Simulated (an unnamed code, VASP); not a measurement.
**Al32O49 (start site: O_i (8-fold void)): VASP beside the unnamed code**

One calculation is typed for both programs; each brings its own data sets. How far apart do they land? Of the first pair: The structure shown is the start of the unnamed-code relaxation below; VASP solves that cell, so the two are compared at the walk's first step.

Method: plane waves, with VASP 6.6.1 beside it; PBEsol, in the unnamed code.

## (1) Starting point

The cell holds 81 atoms: 32 Al and 49 O. Cell: a = 10.278 Å, b = 10.278 Å, c = 10.278 Å, α = 55.3°, β = 55.3°, γ = 55.3°. It derives from Al2O3 (Al2O3 (R-3c)). Nearest the centre at fractional (0.495, 0.496, 0.009): O81 at 0.05 Å, Al27 at 1.91 Å, O38 at 1.94 Å, Al6 at 1.95 Å, O48 at 1.96 Å, O67 at 1.97 Å, O59 at 1.97 Å, O52 at 2.01 Å. The cell carries charge −1.

Structure file:

```xyz
81
Lattice="4.7733 2.7559 8.6752 -4.7733 2.7559 8.6752 0.0000 -5.5117 8.6752" Properties=species:S:1:pos:R:3 pbc="T T T"
Al    0.0448   -0.0189    8.4203
Al   -0.0131    0.0403   11.0610
Al    0.0430   -0.0044    1.9505
Al   -0.0208    0.0229    4.5419
Al   -0.0210   -2.7920   12.7969
Al   -0.0188   -2.7125   15.4090
Al   -0.0122   -2.7508    6.3112
Al    0.0374   -2.7891    8.9191
Al   -2.3951    1.3328   12.7891
Al   -2.3569    1.4130   15.4056
Al   -2.4244    1.3760    6.2956
Al   -2.3447    1.3913    8.8950
Al   -2.4098   -1.3927   17.1487
Al   -2.3591   -1.3421   19.7843
Al   -2.3718   -1.3718   10.5532
Al   -2.3549   -1.4149   13.2452
Al    2.3551    1.3740   12.7308
Al    2.3369    1.3817   15.4284
Al    2.4018    1.3926    6.2176
Al    2.3532    1.3417    8.9107
Al    2.4295   -1.3523   17.1040
Al    2.3934   -1.4275   19.7613
Al    2.4169   -1.3603   10.6363
Al    2.3733   -1.3901   13.2098
Al   -0.0484    2.7554   17.1196
Al    0.0282    2.7205   19.7841
Al   -0.0462    2.7456   10.5845
Al    0.0318    2.7424   13.2203
Al    0.0455   -0.0208   21.4455
Al    0.0299    0.0375   24.0862
Al    0.0363    0.0298   14.9210
Al   -0.0189   -0.0047   17.5480
O     0.9253   -1.4130    5.3864
O     1.6851    0.0739    7.5802
O    -1.6810   -0.1290    5.3810
O     0.6883    1.4660    5.4327
O    -0.7329   -1.5215    7.6308
O    -0.9461    1.3468    7.6249
O     0.9369   -4.1028    9.7976
O     1.6935   -2.6084   11.9305
O    -1.6193   -2.8997    9.7457
O     0.7278   -1.2980    9.7965
O    -0.7569   -4.2859   11.9457
O    -0.9155   -1.3403   11.8976
O    -1.4461   -0.0479    9.7635
O    -0.6894    1.4627   11.9337
O    -4.0765    1.2754    9.7954
O    -1.6483    2.8248    9.7389
O    -3.0978   -0.1469   11.9607
O    -3.2977    2.7362   11.9716
O    -1.5009   -2.7283   14.1050
O    -0.6911   -1.2685   16.2974
O    -4.0519   -1.4659   14.1393
O    -1.6231    0.1443   14.1181
O    -3.1529   -2.8353   16.2633
O    -3.3399   -0.0063   16.2241
O     3.2890   -0.0406    9.7756
O     4.0408    1.4454   11.9472
O     0.7595    1.2239    9.7600
O     3.1090    2.8354    9.7954
O     1.6949   -0.1250   11.9587
O     1.4487    2.7146   11.9025
O     3.3372   -2.7459   14.1402
O     4.0318   -1.2598   16.2177
O     0.6908   -1.4702   14.0747
O     3.1358    0.1437   14.0622
O     1.6606   -2.9017   16.3042
O     1.4979    0.0145   16.2951
O     0.9404    1.3933   14.1429
O     1.6486    2.8205   16.2607
O    -1.6162    2.6360   14.0686
O     0.7549    4.2362   14.0555
O    -0.7390    1.2210   16.2894
O    -0.9694    4.1296   16.2920
O     0.9280   -1.3766   18.4849
O     1.6577    0.1620   20.6164
O    -1.7032   -0.1171   18.4167
O     0.7465    1.4759   18.3904
O    -0.7193   -1.4668   20.5617
O    -0.9441    1.3316   20.6110
O    -0.0354    2.7067    8.6461
```

## (2) the unnamed code: relaxation, PBEsol

The unnamed code runs on its PAW soft_1 files.

The two programs are compared at the cell with which this relaxation starts, whose forces are those of its first step.

input.yaml reads:

```yaml
crystal:
  lattice:
    - [2.38665266, 1.37793456, 4.33762254]
    - [-2.38665266, 1.37793456, 4.33762254]
    - [0.0, -2.75586912, 4.33762254]
  atoms:
    - { symbol: Al, position: [0.647953, 0.647953, 0.647953] }
    - { symbol: Al, position: [0.852047, 0.852047, 0.852047] }
    - { symbol: Al, position: [0.147953, 0.147953, 0.147953] }
    - { symbol: Al, position: [0.352047, 0.352047, 0.352047] }
    - { symbol: O, position: [0.444168, 0.055832, 0.75] }
    - { symbol: O, position: [0.944168, 0.25, 0.555832] }
    - { symbol: O, position: [0.055832, 0.75, 0.444168] }
    - { symbol: O, position: [0.75, 0.444168, 0.055832] }
    - { symbol: O, position: [0.25, 0.555832, 0.944168] }
    - { symbol: O, position: [0.555832, 0.944168, 0.25] }
  supercell: [2, 2, 2]
  defects:
    - { interstitial: { symbol: O, position: [0.494839, 0.495925, 0.009237] } }
total_charge: -1
basis:
  ecutwfc: 420
  xc_grid: 2
hamiltonian:
  xc: pbesol
  pseudopotentials: { kind: paw, paw: { folder: soft_1 }, xc_functional: pbe }
kpoints:
  mp_grid: { grid: [1, 1, 1], shift: [0.25, 0.25, 0.25] }
magnetization:
  spin_polarized: true
  initial_magnetization: 1
  spin_locking: { lock_magnetization: hard }
scf:
  occupations: { method: fixed }
  max_iter: 60
output:
  forces: true
  charged_corrections:
    epsilon: [3.29, 3.29, 3.26]
    static_epsilon: [9.66, 9.66, 11.75]
    defect_position: [0.494761, 0.495964, 0.009276]
relax:
  f_tol: 0.02
  max_steps: 60
  random_displacement: { amplitude: 0.05, seed: 7956 }
checkpoint:
  write: "../qm1_M1.relax.run"
  compress: false
  write_wavefunctions: true
  write_every: 100000
```

Run with:

```console
dft run input.yaml --threads 8 --pin off --max-ram 18841MiB --backend cpu --events-out ev --progress --plain --runs-dir out
```

Numbers of over 12 decimals in the logs are rounded to 6 here.

The log of the run:

```text
Engine: dft, aarch64-unknown-linux-gnu
Pseudopotentials: kind: paw
Pseudopotential: Al, paw, valence charge 3, recommended cutoff 420 eV (normal), soft_1/Al.paw
Pseudopotential: O, paw, valence charge 6, recommended cutoff 420 eV (normal), soft_1/O.paw
Functional definition: PBEsol
  exchange = pbesol_x
  correlation = pbesol_c
Crystal: 81 atoms, lattice volume = 684.717 Å³
Basis set: ecut = 420 eV, 13355 PW (Γ), exchange–correlation on 144×144×144 points (8 copies of the dense FFT grid, shifted against one another)
Bands: 277, of which v1, the nominal top of the filled ones, is band 196 counted from 1 (195 counted from 0)
Symmetry: 1 space group operations
k-points: 1
Non-local potential: Al, projectors of the file, l = 0: 2, l = 1: 2, l = 2: 1
Non-local potential: O, projectors of the file, l = 0: 2, l = 1: 2, l = 2: 1
PAW form: soft (Blöchl's): semilocal exchange-correlation on the pseudo side does not see the compensation charge
PAW frozen core: Al, regenerated for the run's functional, and the local potential with it (the file was generated under x = pbe(κ = 0.804, μ = 0.219515), c = pbe(β = 0.066725))
PAW frozen core: O, regenerated for the run's functional, and the local potential with it (the file was generated under x = pbe(κ = 0.804, μ = 0.219515), c = pbe(β = 0.066725))
PAW one-centre angular grid: Al, 110 points (default); XC on 64 Gauss nodes
PAW one-centre angular grid: O, 110 points (default); XC on 64 Gauss nodes
Initial density: superposition of atomic densities (chi_scale 0.1, normalization cell, long waves kept (reshape's long-wave potential 0.17 eV rms))
Starting moments: Σ|m| = 1 μB on 81 of 81 sites
Initial wavefunctions: pseudopotential atomic-orbital guess
Functional: x = pbesol(κ = 0.804, μ = 0.123457), c = pbesol(β = 0.046)
SCF iter   1: F=—  HF=-44392.560143 eV  |F-HF|=—  |Δ(HF+E_count)|=         —  Δρ=5.91e-2 (↑5.91e-2 ↓5.89e-2)  dr2=8.68e1  dr2_m=8.80e-1  M=1.000 μB ∫|m|=1.027 μB  β_m=0.30  ethr=3.10e-3  ⟨swp⟩=5.0  Hψ=1666  notcnv=0  defer=158
preconditioner: auto → Resta (q_TF=auto, 2.485 Å⁻¹)  ε∞=3.4  [insulator: Δε(μ)=0.102 eV  Ē_g=18.258 eV  n_scr=174 (ndim 8)  ℏωp=28.1 eV  f_vac=0.000  ε∞_Penn≈3.4]
spin=Collinear: Resta preconditioning applied to the charge; magnetization (m = ρ↑ − ρ↓) channel mixes plain (no charge-response kernel on spin).
SCF iter   2: F=—  HF=-44374.413026 eV  |F-HF|=—  |Δ(HF+E_count)|=    1.81e1  Δρ=3.02e-2 (↑2.98e-2 ↓3.02e-2)  dr2=2.23e1  dr2_m=4.59e-1  M=1.000 μB ∫|m|=1.029 μB  β_m=0.44  ethr=3.10e-3  ⟨swp⟩=2.0  Hψ=932  notcnv=0  defer=158
SCF iter   3: F=—  HF=-44368.686632 eV  |F-HF|=—  |Δ(HF+E_count)|=    5.73e0  Δρ=1.30e-2 (↑1.23e-2 ↓1.30e-2)  dr2=2.00e0  dr2_m=8.31e-2  M=1.000 μB ∫|m|=1.053 μB  β_m=0.70  ethr=3.10e-3  ⟨swp⟩=2.5  Hψ=791  notcnv=0  defer=159
SCF iter   4: F=—  HF=-44368.350477 eV  |F-HF|=—  |Δ(HF+E_count)|=   3.36e-1  Δρ=1.55e-3 (↑1.55e-3 ↓1.21e-3)  dr2=3.67e-2  dr2_m=5.02e-4  M=1.000 μB ∫|m|=1.096 μB  β_m=0.66  ethr=5.13e-4  ⟨swp⟩=2.0  Hψ=724  notcnv=0  defer=159
SCF iter   5: F=—  HF=-44368.348389 eV  |F-HF|=—  |Δ(HF+E_count)|=   2.09e-3  Δρ=5.79e-4 (↑4.52e-4 ↓5.79e-4)  dr2=4.30e-3  dr2_m=1.18e-4  M=1.000 μB ∫|m|=1.086 μB  β_m=0.69  ethr=9.39e-6  ⟨swp⟩=3.5  Hψ=709  notcnv=0  defer=159
SCF iter   6: F=—  HF=-44368.350286 eV  |F-HF|=—  |Δ(HF+E_count)|=   1.90e-3  Δρ=2.00e-4 (↑1.81e-4 ↓2.00e-4)  dr2=6.01e-4  dr2_m=2.52e-5  M=1.000 μB ∫|m|=1.087 μB  β_m=0.84  ethr=1.10e-6  ⟨swp⟩=2.5  Hψ=870  notcnv=0  defer=159
SCF iter   7: F=—  HF=-44368.350794 eV  |F-HF|=—  |Δ(HF+E_count)|=   5.08e-4  Δρ=1.23e-4 (↑6.53e-5 ↓1.23e-4)  dr2=1.27e-4  dr2_m=1.73e-5  M=1.000 μB ∫|m|=1.087 μB  β_m=0.83  ethr=1.54e-7  ⟨swp⟩=2.0  Hψ=705  notcnv=0  defer=159
SCF iter   8: F=—  HF=-44368.350804 eV  |F-HF|=—  |Δ(HF+E_count)|=   9.30e-6  Δρ=5.60e-5 (↑3.34e-5 ↓5.60e-5)  dr2=2.23e-5  dr2_m=4.66e-6  M=1.000 μB ∫|m|=1.087 μB  β_m=0.89  ethr=3.24e-8  ⟨swp⟩=3.0  Hψ=901  notcnv=0  defer=159
SCF iter   9: F=—  HF=-44368.350806 eV  |F-HF|=—  |Δ(HF+E_count)|=   2.74e-6  Δρ=5.48e-5 (↑7.63e-6 ↓5.48e-5)  dr2=7.82e-6  dr2_m=5.16e-6  M=1.000 μB ∫|m|=1.087 μB  β_m=0.94  ethr=2.56e-9  ⟨swp⟩=4.0  Hψ=1459  notcnv=0
SCF iter  10: F=—  HF=-44368.350811 eV  |F-HF|=—  |Δ(HF+E_count)|=   4.44e-6  Δρ=2.92e-5 (↑1.74e-5 ↓2.92e-5)  dr2=5.89e-6  dr2_m=1.20e-6  M=1.000 μB ∫|m|=1.087 μB  β_m=0.97  ethr=2.00e-9  ⟨swp⟩=4.0  Hψ=1452  notcnv=0
SCF iter  11: F=—  HF=-44368.350812 eV  |F-HF|=—  |Δ(HF+E_count)|=   1.31e-6  Δρ=2.63e-5 (↑1.10e-5 ↓2.63e-5)  dr2=3.99e-6  dr2_m=9.01e-7  M=1.000 μB ∫|m|=1.087 μB  β_m=0.92  ethr=1.51e-9  ⟨swp⟩=4.0  Hψ=1450  notcnv=0
SCF iter  12: F=-44368.350812 eV  HF=-44368.350812 eV  |F-HF|=1.36e-7  |Δ(HF+E_count)|=   1.13e-7  Δρ=3.53e-6 (↑3.01e-6 ↓3.53e-6)  dr2=1.95e-7  dr2_m=5.79e-9  M=1.000 μB ∫|m|=1.087 μB  ethr=1.02e-9  ⟨swp⟩=4.0  Hψ=1446  notcnv=0
[...]
--- Relaxed structure (10 steps of the walk, 9 accepted, 0 SCFs on fresh bases) ---
  F+E_penalty+E_count = -44374.10107558 eV   max|allowed force component| = 1.874e-2 eV/Å
  atoms:
    - { symbol: Al, position: [0.324520, 0.323655, 0.325542] }
    - { symbol: Al, position: [0.428838, 0.422497, 0.430174] }
    - { symbol: Al, position: [0.074386, 0.073157, 0.074806] }
    - { symbol: Al, position: [0.175804, 0.176649, 0.176871] }
    - { symbol: O, position: [0.221112, 0.029113, 0.375237] }
    - { symbol: O, position: [0.472544, 0.125330, 0.277175] }
    - { symbol: O, position: [0.020768, 0.373591, 0.224960] }
    - { symbol: O, position: [0.375187, 0.222710, 0.029999] }
    - { symbol: O, position: [0.123275, 0.278028, 0.474259] }
    - { symbol: O, position: [0.248316, 0.465679, 0.144751] }
    - { symbol: Al, position: [0.326818, 0.325336, 0.826886] }
    - { symbol: Al, position: [0.426231, 0.435661, 0.931655] }
    - { symbol: Al, position: [0.074088, 0.074682, 0.574646] }
    - { symbol: Al, position: [0.176941, 0.175389, 0.675887] }
    - { symbol: O, position: [0.220347, 0.030974, 0.874269] }
    - { symbol: O, position: [0.472282, 0.124153, 0.781311] }
    - { symbol: O, position: [0.035478, 0.371813, 0.719816] }
    - { symbol: O, position: [0.373665, 0.218361, 0.534601] }
    - { symbol: O, position: [0.126758, 0.278088, 0.973002] }
    - { symbol: O, position: [0.280303, 0.471305, 0.626021] }
    - { symbol: Al, position: [0.323767, 0.822891, 0.323147] }
    - { symbol: Al, position: [0.425717, 0.926035, 0.425294] }
    - { symbol: Al, position: [0.068142, 0.572027, 0.076766] }
    - { symbol: Al, position: [0.170271, 0.674330, 0.178625] }
    - { symbol: O, position: [0.224297, 0.526214, 0.374358] }
    - { symbol: O, position: [0.471188, 0.623508, 0.277314] }
    - { symbol: O, position: [0.026380, 0.875019, 0.222710] }
    - { symbol: O, position: [0.358570, 0.738861, 0.033292] }
    - { symbol: O, position: [0.125067, 0.777452, 0.471118] }
    - { symbol: O, position: [0.276798, 0.974257, 0.125778] }
    - { symbol: Al, position: [0.320992, 0.827449, 0.823041] }
    - { symbol: Al, position: [0.425517, 0.926403, 0.927491] }
    - { symbol: Al, position: [0.075816, 0.572812, 0.573846] }
    - { symbol: Al, position: [0.176839, 0.676263, 0.676427] }
    - { symbol: O, position: [0.221527, 0.528766, 0.876287] }
    - { symbol: O, position: [0.461845, 0.644782, 0.753746] }
    - { symbol: O, position: [0.028576, 0.875423, 0.722081] }
    - { symbol: O, position: [0.373730, 0.723850, 0.522306] }
    - { symbol: O, position: [0.123263, 0.777061, 0.973047] }
    - { symbol: O, position: [0.277074, 0.974603, 0.623103] }
    - { symbol: Al, position: [0.822635, 0.322601, 0.325217] }
    - { symbol: Al, position: [0.924260, 0.425889, 0.427402] }
    - { symbol: Al, position: [0.574240, 0.072525, 0.074066] }
    - { symbol: Al, position: [0.679095, 0.171218, 0.178722] }
[...]
- { symbol: Al, position: [0.829233, 0.324532, 0.822571] }
    - { symbol: Al, position: [0.930842, 0.426897, 0.924688] }
    - { symbol: Al, position: [0.574065, 0.072951, 0.576310] }
    - { symbol: Al, position: [0.675990, 0.175990, 0.678660] }
[...]
- { symbol: Al, position: [0.822760, 0.823562, 0.325652] }
    - { symbol: Al, position: [0.925681, 0.924059, 0.427059] }
    - { symbol: Al, position: [0.573154, 0.562689, 0.070796] }
    - { symbol: Al, position: [0.672732, 0.673504, 0.174864] }
[...]
- { symbol: O, position: [0.779374, 0.967983, 0.127289] }
    - { symbol: Al, position: [0.823659, 0.822177, 0.824821] }
    - { symbol: Al, position: [0.925347, 0.925718, 0.926723] }
    - { symbol: Al, position: [0.571196, 0.575953, 0.571921] }
    - { symbol: Al, position: [0.675549, 0.675795, 0.675224] }
    - { symbol: O, position: [0.748654, 0.532913, 0.857831] }
    - { symbol: O, position: [0.978302, 0.625173, 0.776706] }
    - { symbol: O, position: [0.527336, 0.873865, 0.724172] }
    - { symbol: O, position: [0.876835, 0.720539, 0.527360] }
    - { symbol: O, position: [0.624341, 0.776168, 0.971812] }
    - { symbol: O, position: [0.778673, 0.969600, 0.626448] }
    - { symbol: O, position: [0.497653, 0.497410, 0.00506658] }
```

The job ended after 1.8 min (8 threads of Arm Neoverse V1, shared host; peak memory 2.4 GiB).

[end of part 1 of 3]

[Lines on the potential files, build, host, timing and source positions are cut from VASP's logs without a mark.]

[Logs are printed without paths, hosts, clocks, repeated set-up lines and the standing remarks that a program may print on its own settings, such as how far it seeks lower states.]

[Hosts, paths, dates, database ids (printed as entryN), source tags and the programs' standing remarks are cut or masked in the printed files.]

[VASP runs that did not converge can be left out without a line of their own.]
